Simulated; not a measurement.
# TiTe under changes of volume

One of the cells (20.463 Å³/atom); the others are scaled copies at fixed shape and fractional positions:

```
CELL_PARAMETERS angstrom
3.84200 0.00000 0.00000
-1.92100 3.32727 0.00000
0.00000 0.00000 6.40300
ATOMIC_POSITIONS crystal
Te 0.66667 0.33333 0.75000
Te 0.33333 0.66667 0.25000
Ti 0.00000 0.00000 0.50000
Ti 0.00000 0.00000 0.00000
```

* Program: an electronic-structure code
* Functional: PBE
* Potentials or basis: built-in PAW
* Cutoff: 420 eV (not typed: the program's choice for these potentials)
* k mesh: 8 × 8 × 4
* Occupations: fermi-dirac, width 0.05 eV
* Spin: no spin polarisation

| volume (Å³/atom) | energy over the lowest point (meV/atom) | pressure (GPa) |
| --- | --- | --- |
| 19.235 | 125.86 | 16.2 |
| 19.644 | 88.54 | 13.2 |
| 20.054 | ? | ? |
| 20.463 | 35.47 | 7.9 |
| 20.872 | 18.34 | 5.7 |
| 21.281 | 6.70 | 3.6 |
| 21.691 | 0.00 | 1.8 |

**Question.** What does the run at 20.054 Å³/atom give?

**Answer.** Energy over the lowest point 58.65 meV/atom; pressure 10.4 GPa.

Worked out: A Birch-Murnaghan fit of order 3 (a polynomial in V^(-2/3)) to the other rows has its minimum at 22.11 Å³/atom, just outside them, with B0 = V·E''(V) = 85 GPa and B' = 4.4 at fixed shape and positions, which overstates the stiffness. It gives 58.61 meV/atom at 20.054 Å³/atom, against the run's 58.65, and -dE/dV = 10.3 GPa, against 10.4.

Energies are extrapolated to zero smearing.

Run times: 7 timed runs behind this (PBE single point; inputs of 4 atoms) needed 2 to 2.9 s of wall time each (median 2.3 s), on 2 threads of Arm Neoverse V1. Launch command: `dft run input.yaml --threads 2 --pin off --max-ram 5120MiB --backend cpu --events-out ev --progress --plain --runs-dir out`. The hosts were shared, and the program was a development build.
